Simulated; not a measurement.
MgO: predicting SCF behaviour

The cell (2 atoms) is MgO as a measured crystal structure (space group Fm-3m). Source: COD entry 9006464, which need not be the ambient phase.

```
Mg O
1.0
     0.00000    2.14100    2.14100
     2.14100    0.00000    2.14100
     2.14100    2.14100    0.00000
Mg O
1 1
Cartesian
  0.0000 0.0000 0.0000
  2.1410 2.1410 2.1410
```

Site labels below count the atoms in this order, from 1.

The calculation used DFT, PBE, PAW, plane waves, scalar-relativistic.

```
Plane-wave cutoff : 420 eV
k-point mesh      : 9×9×9 (Γ-centred)
Occupations       : Fermi–Dirac smearing, 0.03 eV
Spin              : off
```

The starting density is a sum of atomic densities corrected by a trained network, so it is already close to self-consistency.

Gaps of semilocal functionals run low against measured ones.

Default run: converged in 6 iterations, with a gap of 4.28 eV on the k-mesh. The search for lower states is off, and runs that name a mixer don't switch to direct minimisation.

Problem. Outcome with unknown mixer pulay2?

Solution. Input refused. YAML parse error: error: line 19 column 24: unknown variant `pulay2`, expected one of auto, anderson, broyden, msr1 [...]

Problem. Outcome with linear mixing, β 1.0, Kerker (limit 50 iterations)?

Solution. Converged in 23 iterations: the same free energy.

Problem. Outcome with one k-point (Gamma), no switch to direct minimisation (limit 50 iterations)?

Solution. Converged in 7 iterations: free energy shifted by +5245 meV/atom, pressure 62.1 GPa against -2.8.

Problem. Outcome with linear mixing, β 0.2, no preconditioner (limit 50 iterations)?

Solution. Converged in 10 iterations: the same free energy.

Problem. Rank these settings by the iterations they needed, fewest first.
A. iteration limit 15
B. linear mixing, β 1.0, Kerker
C. direct minimisation
D. linear mixing, β 0.2, no preconditioner

Solution. C (4), A (6), D (10), B (23).

The run was started with:
```sh
dft run input.yaml --threads 2 --pin off --max-ram 5120MiB --backend cpu --events-out ev --progress --plain --runs-dir out
```

Machine: 2 threads of Intel(R) Xeon(R) Processor @ 2.50GHz (Skylake/Cascade Lake), on a shared host.

Problem. Estimate the wall time and peak memory of the default run on this machine.

Solution. 3.8 s, 0.27 GiB (6 iterations, 35 k-points after symmetry).
